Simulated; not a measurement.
Method: DFT PBE, scalar-relativistic, plane waves, PAW. All cells share a 420 eV cutoff and Γ-centred k meshes spaced at most 0.3 Å⁻¹ (0.19 for metals, 2π included).

All energies are static (0 K, no zero-point motion). Larger cells and other orderings weren't all tried, so the list isn't exhaustive. For metals, differences of a few meV/atom aren't resolved. No run is spin-polarised.

4 distinct structures were compared, and only named types are asked about.

Which is lower for In3Rh, the Ni3Sn (D0_19) or the Cu3Au (L1_2) structure, and by how much?

The Ni3Sn (D0_19) structure, by 50 meV/atom. It takes 20.5 Å³/atom against 20.6.

Which is lower for In3Rh, the TiAl3 (D0_22) or the Ni3Sn (D0_19) structure, and by how much?

The Ni3Sn (D0_19) structure, by 9 meV/atom. It takes 20.5 Å³/atom against 20.6.

Which is lower for In3Rh, the TiAl3 (D0_22) or the Cu3Au (L1_2) structure, and by how much?

The TiAl3 (D0_22) structure, by 41 meV/atom. It takes 20.6 Å³/atom against 20.6.

Run times: 6 of the runs behind this (PBE cell relaxation) took 10 s to 12 min of wall time each (median 2 min), on one thread of various AMD EPYC, Arm Neoverse and Intel Xeon processors (where recorded). Some hosts were shared, and the program was a development build.
